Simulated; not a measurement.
**What settings do to one calculation: B started on a Ga site in spinel MgGa2O4, 14 atoms, charge 0**

unnamed code (PAW, plane waves), atoms fixed. The base input:

```yaml
crystal:
  lattice:
    - [0.000000, 4.179984, 4.179984]
    - [4.179984, 0.000000, 4.179984]
    - [4.179984, 4.179984, 0.000000]
  atoms:
    - { symbol: Mg, position: [0.118343, 0.133906, 0.130707] }
    - { symbol: Mg, position: [0.891522, 0.872632, 0.863927] }
    - { symbol: B, position: [0.497055, 0.500455, 0.504678] }
    - { symbol: Ga, position: [0.492854, 0.506214, 0.995874] }
    - { symbol: Ga, position: [0.502578, 0.998697, 0.490994] }
    - { symbol: Ga, position: [0.015520, 0.497054, 0.499677] }
    - { symbol: O, position: [0.247781, 0.267477, 0.263314] }
    - { symbol: O, position: [0.258699, 0.273307, 0.711351] }
    - { symbol: O, position: [0.256713, 0.731803, 0.247305] }
    - { symbol: O, position: [0.713350, 0.256350, 0.268393] }
    - { symbol: O, position: [0.744048, 0.737446, 0.277190] }
    - { symbol: O, position: [0.729083, 0.746800, 0.738562] }
    - { symbol: O, position: [0.764872, 0.280243, 0.722218] }
    - { symbol: O, position: [0.280656, 0.740420, 0.746310] }
kpoints:
  mp_grid: { grid: [2, 2, 2], shift: [0.5, 0.5, 0.5] }
hamiltonian:
  xc: pbesol
scf:
  occupations: { method: fermi_dirac, width: 0.01 }
output:
  forces: true
  eigenvalues: true
  stress: true
  populations: true
  write_density: true
  write_potential: true
  elf: true
  volumetric_format: npy
```

Command:

```sh
dft run in.yaml --threads 8 --pin off --max-ram 13300MiB --runs-dir r --events-out ev --progress --plain
```

It converged in 8 iterations and 3.4 s of wall time on 8 threads of an EPYC 7571 processor, on a host shared with other runs; peak host memory 0.56 GiB; largest force component 2.71 eV/Å, pressure -10.06 GPa. The cutoff was the default, 420 eV. The base isn't a converged reference: it has few k points, and its atoms are unrelaxed. Each run below changes the keys shown and caps the iterations.

| run | changed | ending | iterations | free energy less the base (meV per atom) | rms change of forces (eV/Å) | change of pressure (GPa) | wall time (s, shared host) |
| --- | --- | --- | --- | --- | --- | --- | --- |
| 1 | dispersion d3bjatm, max_iter 100, total_charge 1 | converged | 33 | other zero | 0.237 | 1.65 | 6.7 CPU |
| 2 | ecutrho_ratio 6, max_iter 2 | not converged | – | – | – | – | – |
| 3 | ecutwfc 240 eV, max_iter 50, k points a 3×3×3 mesh centred on Γ | converged | 10 | 1784.0 | 0.731 | 2.92 | 3.3 CPU |
| 4 | ecutrho_ratio 2, xc_grid 3 (2 is the default), max_iter 100 | converged | 8 | -7.4 | 0.009 | 1.01 | 2.6 CPU |
| 5 | max_iter 4, xc hf, k points a 3×3×3 mesh centred on Γ | converged | 40 | other zero | 0.669 | -8.03 | 310 CPU |
| 6 | dispersion d4, max_iter 70 | converged | 8 | other zero | 0.035 | -1.98 | 3.4 CPU |
| 7 | ecutwfc 480 eV, dr2_threshold 0.001, max_iter 90 | converged | 6 | -3.9 | 0.002 | 0.00 | 2.8 CPU |
| 8 | xc_grid 1 (2 is the default), dispersion rvv10, max_iter 60 | refused | – | – | – | – | – |
| 9 | xc revpbe, max_iter 60 | converged | 8 | other zero | 0.209 | 8.70 | 2.6 CPU |
| 10 | mixing algorithm anderson, max_iter 90 | converged | 8 | 0.0 | 0.000 | 0.00 | 2.4 CPU |

«Other zero»: another functional, charge or dispersion term moves the zero of energy, so the difference says nothing of accuracy.

Runs with exact exchange count the iterations of all their loops.

Problem. Which changes leave the result alone, and which of the same physical model moves the forces most?

Solution. The forces move by under 0.002 eV/Å in runs 7, 10. Run 3 (ecutwfc 240 eV, max_iter 50, k points a 3×3×3 mesh centred on Γ) moves them most among the runs with the same functional, charge and dispersion term, by 0.731 eV/Å.

Problem. Why did some runs give no result?

Solution. - run 2: did not converge after 2 iterations: dr2 = 9.17e-3 (threshold 1.00e-7), under the density mixer `msr1`, which `scf.mixing.algorithm: auto` chose by the deck's other keys (type `scf.mixing.algorithm: msr1` to keep it);
- run 8: inconsistent input (hamiltonian.dispersion, hamiltonian.xc): `dispersion: rvv10` has no transferable b for PBE exchange — Sabatini et al. (2013) fitted b=6.3 to rPW86, and the PBE refits of Peng & Perdew (2017) are task-dependent (b=6.6 S22 / b=10.0 layered). …
